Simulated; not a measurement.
## LiPb, one cell by several methods

```
Li Pb
1.0
     2.49350    1.43962    2.06267
    -2.49350    1.43962    2.06267
     0.00000   -2.87925    2.06267
Li Pb
1 1
Direct
  0.50000 0.50000 0.50000
  0.00000 0.00000 0.00000
```

Atoms are numbered in the order listed.

The cell is COD entry 1523130, as deposited and not checked against the literature; nothing was relaxed.

No spin–orbit coupling, which matters for the heavy atoms here.

All numbers are computed: DFT, PBE, PAW with the program's default frozen-core files, scalar-relativistic; DFT, PBE, all-electron LAPW, scalar-relativistic.

For PAW: a Γ-centred 10×10×10 k mesh, Fermi–Dirac smearing of 0.03 eV, cutoff 420 eV, no spin polarisation. LAPW targets a basis error of 1 meV/atom. The runs share mesh, smearing and spin set-up. Plane-wave (PAW) pressures include the program's estimate of the Pulay term.

Stress and pressure are positive in compression.

Levels count from the Fermi level.

PAW results:

| quantity | PAW |
| --- | --- |
| pressure (GPa) | 0.74 |
| stress xx (GPa) | 0.84 |
| stress zz (GPa) | 0.54 |
| highest filled level at Γ (eV) | -10.422 |
| lowest empty level at Γ (eV) | 2.293 |
| highest filled level at S2 (eV) | -2.662 |
| lowest empty level at S2 (eV) | 2.286 |
| highest filled level at H0 (eV) | -0.492 |
| lowest empty level at H0 (eV) | 2.484 |

**Question.** What does full-potential LAPW give for the same quantities?

**Answer.** 
| quantity | LAPW |
| --- | --- |
| pressure (GPa) | 0.74 |
| stress xx (GPa) | 0.85 |
| stress zz (GPa) | 0.54 |
| highest filled level at Γ (eV) | -10.421 |
| lowest empty level at Γ (eV) | 2.292 |
| highest filled level at S2 (eV) | -2.662 |
| lowest empty level at S2 (eV) | 2.286 |
| highest filled level at H0 (eV) | -0.492 |
| lowest empty level at H0 (eV) | 2.483 |

Of two timed runs behind this (inputs of 2 atoms), the shorter took 17 s of wall time and the longer 19 s, on one thread (processor not recorded). Launch command: `dft run input.yaml --threads 1 --pin off --max-ram 2048MiB --backend cpu --events-out ev --progress --plain --runs-dir out`. The program was a development build.
